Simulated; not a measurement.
CaMn2As2:

```xyz
5
Lattice="4.0003 0.0000 0.0000 -2.0002 3.4644 0.0000 0.0000 0.0000 6.9955" Properties=species:S:1:pos:R:3 pbc="T T T"
As    0.0000    2.3096    1.8951
As    2.0002    1.1548    5.1004
Mn    2.0002    1.1548    2.6872
Mn    0.0000    2.3096    4.3083
Ca    0.0000    0.0000    0.0000
```

The cell is a database's computed one.

```yaml
Program: an electronic-structure code
Task: relaxation of cell and atoms
Functional: revPBE
Dispersion: D3(BJ)
Potentials_or_basis: built-in PAW
Cutoff: "420 eV (not typed: the program's choice for these potentials)"
k_mesh: 8 × 8 × 4
Occupations: fermi-dirac, width 0.05 eV
Spin: collinear spin, ferromagnetic start
Starting_moments: "[0.0, 0.0, 4.0, 4.0, 0.0] μB"
```

At the start: volume 19.39 Å³/atom.

Problem. Where does the relaxation end?

Solution. It ends after 5 steps and the volume is 18.10 Å³/atom (-6.6 %); space group P-3m1 (No. 164, to 0.05 Å); moment 4.76 μB per cell.

The path:
| step | energy change (eV) | largest force (eV/Å) | volume (Å³) |
| --- | --- | --- | --- |
| 1 | 0.0000 | 0.0350 | 96.95 |
| 2 | -0.0756 | 0.3490 | 90.86 |
| 3 | -0.0901 | 0.0930 | 90.37 |
| 4 | -0.0909 | 0.0042 | 90.52 |
| 5 | -0.0895 | 0.0043 | 90.52 |

Final structure:
```
CELL_PARAMETERS angstrom
3.90294 0.00000 0.00000
-1.95147 3.38004 0.00000
0.00000 0.00000 6.86205
ATOMIC_POSITIONS crystal
As 0.33333 0.66667 0.26723
As 0.66667 0.33333 0.73277
Mn 0.66667 0.33333 0.38543
Mn 0.33333 0.66667 0.61457
Ca 0.00000 0.00000 0.00000
```

Caveat: the plane-wave basis is chosen anew once the cell has moved, so the energies of steps on either side of that aren't comparable; only a ferromagnetic start was run, and an antiferromagnetic order may lie lower in energy; the PAW data sets come from PBE, with cores solved anew for the run's functional, which leaves a small shift of forces and pressure.

Time and hardware: the revPBE+D3(BJ) cell relaxation behind this (5 atoms in its input) took 47 s of wall time on 2 threads of Intel Xeon Platinum 8175M (Skylake/Cascade Lake), with a peak memory of 0.61 GiB. Launch command: `dft run input.yaml --threads 2 --pin off --max-ram 5632MiB --backend cpu --events-out ev --progress --plain --runs-dir out`. The host was shared, so the time is rough. The program was a development build.
